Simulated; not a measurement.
Ba2NCl: distorted cells

The calculation used an electronic-structure code, DFT PBE, scalar-relativistic, plane waves, PAW.

Settings: cutoff 420 eV, Γ-centred mesh 9×9×9 on the computed 4-atom cell, Gaussian smearing of 0.02 eV; no spin polarisation.

Reference cell:

```
Ba N Cl
1.0
     2.06613    1.19288    7.64794
    -2.06613    1.19288    7.64794
     0.00000   -2.38576    7.64794
Ba N Cl
2 1 1
Direct
  0.23146 0.23146 0.23146
  0.76854 0.76854 0.76854
  0.50000 0.50000 0.50000
  0.00000 0.00000 0.00000
```

Each variant moves atoms of this cell by the vectors given, if any (Å), and then applies a symmetric strain (tensor components, Cartesian axes). The reference cell isn't relaxed at this level. Energies are per atom at zero smearing, counted from the lowest variant. Pressure is positive in compression.

1. no strain; moves: Ba2 (0.000, 0.225, 0.000)
2. strain (xx yy zz yz xz xy, %) -0.22 -0.22 -3.22 0.00 0.00 0.00; moves: Ba1 (0.000, 0.000, 0.141); Ba2 (0.000, 0.000, -0.141)
3. strain (xx yy zz yz xz xy, %) -5.63 -6.18 0.09 0.14 0.00 0.00; moves: Ba1 (0.000, 0.065, -0.071); Ba2 (0.000, -0.116, -0.072); N3 (0.000, 0.014, 0.064); Cl4 (0.000, 0.038, 0.079)

```tsv
variant	ΔE (meV/atom)	P (GPa)	largest force (eV/Å)	gap on mesh (eV)	space group
1	0.0	-0.04	0.26	1.12	Cm
2	45.7	0.73	1.39	0.81	R-3m
3	77.2	6.55	0.78	0.75	Cm
```

Spin-orbit coupling is left out, which matters for the bands of heavy elements. An odd mesh misses points on the zone edge, so a gap read on it can be too wide.

Cost: 3 timed runs behind this (PBE single point; inputs of 4 atoms) needed 28 to 82 s of wall time each, on one thread (processor not recorded). Launch command: `dft run input.yaml --threads 1 --pin off --max-ram 1331MiB --backend cpu --events-out ev --progress --plain --runs-dir out`. The program was a development build.
